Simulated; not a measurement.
# Property card for Re3B

Method: DFT PBEsol, scalar-relativistic, plane waves, PAW.

Plane waves to 420 eV, a k mesh through Γ of 12×12×6 on the computed 8-atom cell and Gaussian smearing (0.10 eV); no spin polarisation.

The structure is relaxed at this level of theory with its symmetry kept. Whether it is the stable form of this composition wasn't checked.

```cif
data_structure
_symmetry_space_group_name_H-M 'Cmcm'
_symmetry_Int_Tables_number 63
_cell_length_a 2.8811
_cell_length_b 9.3263
_cell_length_c 7.2717
_cell_angle_alpha 90.000
_cell_angle_beta 90.000
_cell_angle_gamma 90.000
_cell_volume 195.40
loop_
_atom_site_label
_atom_site_type_symbol
_atom_site_symmetry_multiplicity
_atom_site_Wyckoff_symbol
_atom_site_fract_x
_atom_site_fract_y
_atom_site_fract_z
_atom_site_occupancy
Re1 Re 4 c 0.00000 0.42447 0.75000 1
Re2 Re 8 f 0.00000 0.13306 0.56498 1
B1 B 4 c 0.50000 0.24547 0.75000 1
```

```
Space group                                                       : Cmcm (No. 63)
Volume per atom                                                   : 12.21 Å³
Formation energy from the elements' standard states (uncorrected) : -0.230 eV/atom
Kohn–Sham band gap                                                : none (metal)
Density of states at the Fermi level                              : 4.68 states/eV per cell
Löwdin character within 0.5 eV of the Fermi level                 : Re 5d 91 %
Bulk modulus                                                      : 391 GPa
Its pressure derivative                                           : 4.5
Bader charges (e)                                                 : Re (2 in the cell) 0.16, Re (4 in the cell) 0.17, B (2 in the cell) -0.49
```

Spin-orbit coupling is left out, which matters for the bands of heavy elements.

Cost: 9 runs of about 37 core-minutes in all, on Arm Neoverse V2 (shared hosts).